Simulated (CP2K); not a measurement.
Runs of CP2K 2026.2 on BaO. Symmetry: Fm-3m, No. 225, cubic system. Conventional cell: a = 5.500 Å, b = 5.500 Å, c = 5.500 Å, α = 90.00°, β = 90.00°, γ = 90.00°. Ba (site symmetry m-3m) has 6 O at 2.75 Å as nearest neighbours. Around O (site symmetry m-3m) lie 6 Ba at 2.75 Å. 

| level | potentials or basis | smearing | EPS_DEFAULT | NGRIDS | points a segment of the path (NPOINTS) | bands added on the path | CUTOFF of the grids | gap on the mesh (eV) | pressure (GPa) |
| --- | --- | --- | --- | --- | --- | --- | --- | --- | --- |
| r2SCAN | POTENTIAL_UZH Ba GTH-SCAN-q10, O GTH-SCAN-q6; TZVP-MOLOPT-SCAN-GTH basis | fermi-dirac 0.0259 eV | 1.0E-9 | 4 | 8 | 2 | 850 Ry | 2.31 | 4.5 |
| PBEsol | POTENTIAL_UZH Ba GTH-PBE-q10, O GTH-PBE-q6; TZVP-MOLOPT-PBE-GTH basis | fermi-dirac 0.1 eV | 1.0E-10 | 4 | 8 | 4 | 600 Ry | (b) | 1.4 |
| TB-mBJ | POTENTIAL_UZH Ba GTH-PBE-q10, O GTH-PBE-q6; TZVP-MOLOPT-PBE-GTH basis | fermi-dirac 0.0259 eV | 1.0E-9 | 4 | 8 | 2 | 850 Ry | 2.28 | - |
| LDA | GTH_POTENTIALS Ba GTH-PADE-q10, O GTH-PADE-q6; TZVP-MOLOPT-PBE-GTH basis | fermi-dirac 0.0259 eV | 1.0E-10 | 5 | 10 | 2 | 600 Ry | 1.79 | (a) |

Alike in all rows: task band structure; no spin polarisation; cell as given; k mesh 8 × 8 × 8.

Problem. Fill in the values left out.

Solution. (a) -1.7; (b) 1.73.

Caveats: spin-orbit coupling is left out, which moves the levels of the heavy elements; the basis of atomic orbitals isn't converged, which shifts pressures, moduli and gaps; the potentials were made for another functional, which shifts forces and pressure (some runs); this is a model potential without an energy functional, so only levels have meaning (some runs).

A k mesh can miss the band edges, and the runs leave out spin-orbit coupling on Ba.

Runs at the PBE level aren't shown here.

Wall-clock times with 2 atoms in the input: r2SCAN band structure, 66 s; LDA band structure, 79 s; PBEsol band structure, 94 s; TB-mBJ band structure, 7.5 min. They ran on 2 threads of Arm Neoverse V1. Launch command: `OMP_NUM_THREADS=2 cp2k.psmp -i bao_bands.inp -o bao_bands.out`. Each time covers all that its run computed. The hosts were shared with other jobs.
